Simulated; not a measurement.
# TaW under changes of volume

One of the cells (16.837 Å³/atom); the others are scaled copies at fixed shape and fractional positions:

```
CELL_PARAMETERS angstrom
1.61413 -2.30703 0.00000
1.61413 2.30703 0.00000
0.00000 0.00000 4.52140
ATOMIC_POSITIONS crystal
W 0.50000 0.50000 0.50000
Ta 0.00000 0.00000 0.00000
```

The cell comes from a database or a generator and needn't be the stable form of this composition.

- Program: an electronic-structure code
- Functional: LDA
- Potentials or basis: built-in PAW
- Cutoff: 420 eV (not typed: the program's choice for these potentials)
- k mesh: 10 × 10 × 6
- Occupations: fermi-dirac, width 0.05 eV
- Spin: no spin polarisation

| volume (Å³/atom) | energy over the lowest point (meV/atom) | pressure (GPa) |
| --- | --- | --- |
| 15.827 | ? | ? |
| 16.163 | 0.00 | 0.0 |
| 16.500 | 5.82 | -5.5 |
| 16.837 | 22.58 | -10.4 |
| 17.174 | 49.20 | -14.8 |
| 17.510 | 84.67 | -18.8 |
| 17.847 | 128.06 | -22.4 |

Problem. What does the run at 15.827 Å³/atom give?

Solution. Energy over the lowest point 6.23 meV/atom; pressure 6.0 GPa.

Worked out: A Birch-Murnaghan fit of order 3 (a polynomial in V^(-2/3)) to the other rows has its minimum at 16.17 Å³/atom with B0 = V·E''(V) = 279 GPa and B' = 4.2 at fixed shape and positions, which overstates the stiffness. It gives 6.43 meV/atom at 15.827 Å³/atom, against the run's 6.23, and -dE/dV = 6.2 GPa, against 6.0.

Energies are extrapolated to zero smearing.

Caveats: the PAW data sets come from PBE, with cores solved anew for the run's functional, which leaves a small shift of forces and pressure.

Cost: 7 timed runs behind this (LDA single point; inputs of 2 atoms) needed 1.6 to 2.2 s of wall time each (median 1.8 s), on 2 threads of Intel Xeon Platinum 8375C (Ice Lake). Launch command: `dft run input.yaml --threads 2 --pin off --max-ram 5632MiB --backend cpu --events-out ev --progress --plain --runs-dir out`. The hosts were shared, so the times are rough. The program was a development build.
